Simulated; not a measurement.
Clean, relaxed (001) surface of Si$_{2}$W, space group I4/mmm (No. 139) (top face towards +c; atoms held fixed, by place in the list: 1, 2, 3):

```
CELL_PARAMETERS angstrom
3.20250 0.00000 0.00000
0.00000 3.20250 0.00000
0.00000 0.00000 23.49489
ATOMIC_POSITIONS crystal
Si 0.00000 0.00000 0.36178
W 0.50000 0.50000 0.41684
Si 0.00000 0.00000 0.47189
Si 0.50000 0.50000 0.52567
W 0.00000 0.00000 0.58039
Si 0.50000 0.50000 0.63389
```

All numbers below come from DFT PBEsol, scalar-relativistic, plane waves, PAW. Cutoff 420 eV; k points 9×9×1 on the computed 6-atom cell (Γ-centred); Gaussian smearing, width 0.10 eV; no spin polarisation. A dipole correction removes the field between periodic images along c.

B (atom) is adsorbed on the top face, one adsorbate per 10.3 Å², and relaxed from 3 starting sites (fractions of a and b). E_ads counts from the clean slab and the free adsorbate (spin-polarised where it has unpaired electrons); negative means bound. Heights count from the highest slab atom after relaxation. Δφ is the top face's. Δp counts per cell along +c. Bonded neighbours lie within 1.25 times the sum of covalent radii (1.35 for H) and, on that scale, within 12 % of the closest. With the adsorbate the cell is lengthened along c to keep the vacuum.

| start | ends at | E_ads (eV) | height (Å) | shortest contact | Δφ (eV) | Δp (e·Å) |
| --- | --- | --- | --- | --- | --- | --- |
| top (Si) at (0.50, 0.50) | (0.50, 0.50), 1 bonded neighbour (Si) | -3.10 | 2.00 | B–Si 2.00 Å | +2.07 | -0.120 |
| bridge (Si-Si) at (0.00, 0.50) | (0.00, 0.50), 2 bonded neighbours (Si) | -5.12 | 0.84 | B–Si 1.81 Å | +0.90 | -0.053 |
| hollow (over W) at (0.00, 0.00) | (0.00, 0.00), 1 bonded neighbour (W), largest slab move 0.5 Å | -5.14 | 0.39 | B–W 2.09 Å | +1.05 | -0.070 |

Among the sites tried, the lowest end comes from the hollow (over W) at (0.00, 0.00) start; other sites may lie lower.

Each end is the local minimum or symmetric point that its start leads to. The slab is only 6.5 Å thick, so the energies aren't converged with thickness.

For at least one of the starts the bottom face's work function also shifts by over 0.1 eV: the slab is too thin to screen the adsorbate, so the work functions aren't converged with thickness.

The adsorbed runs have no spin polarisation, so weakly bound open-shell ends lie too high.

Wall-clock times, where recorded: PBEsol relaxation (4 runs, 6 to 7 atoms), 24 to 97 s each; PBEsol cell relaxation (3 atoms), 1.7 min; PBEsol single point, 2.8 min. They ran on one thread of various AMD EPYC and Intel Xeon processors (where recorded). The times give a sense of scale, and aren't a controlled comparison. Some hosts were shared with other jobs. The program was a development build.
